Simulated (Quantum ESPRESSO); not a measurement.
BP and the effect of the share of exact exchange

```xyz
2
Lattice="0.0000 2.2690 2.2690 2.2690 0.0000 2.2690 2.2690 2.2690 0.0000" Properties=species:S:1:pos:R:3 pbc="T T T"
P     3.4035    3.4035    3.4035
B     0.0000    0.0000    0.0000
```

Kept alike: task single point; functional PBE0; k mesh 4 × 4 × 4; occupations fixed; no spin polarisation. Program: Quantum ESPRESSO, SG15 PBE 1.2, cutoff 952 eV. The mesh is that of the run's cell of 2 atoms. No spin-orbit coupling.

```csv
"share of exact exchange, α",band gap (eV)
0.05,1.647
0.1,1.943
0.15,2.242
0.25,2.848
0.35,3.465
0.5,4.411
```

The k mesh is coarse, so the values aren't converged. A gap read on the mesh alone can miss an edge between its points. All rows use potentials made for PBE. The mesh is thin for exact exchange.

The band gap rises from 1.647 to 4.411 eV between 0.05 and 0.5. Exact exchange pulls filled levels down against empty ones, so the gap grows nearly in line with its share. The mean slope is +6.14 eV per unit of share.

Run times: 6 timed runs behind this (PBE0 single point; inputs of 2 atoms) needed 14 to 32 s of wall time each (median 21 s), on 2 MPI ranks of Intel Xeon Platinum 8488C (Sapphire Rapids). The hosts were shared with other jobs, which can slow a run. Quantum ESPRESSO was version 7.5.
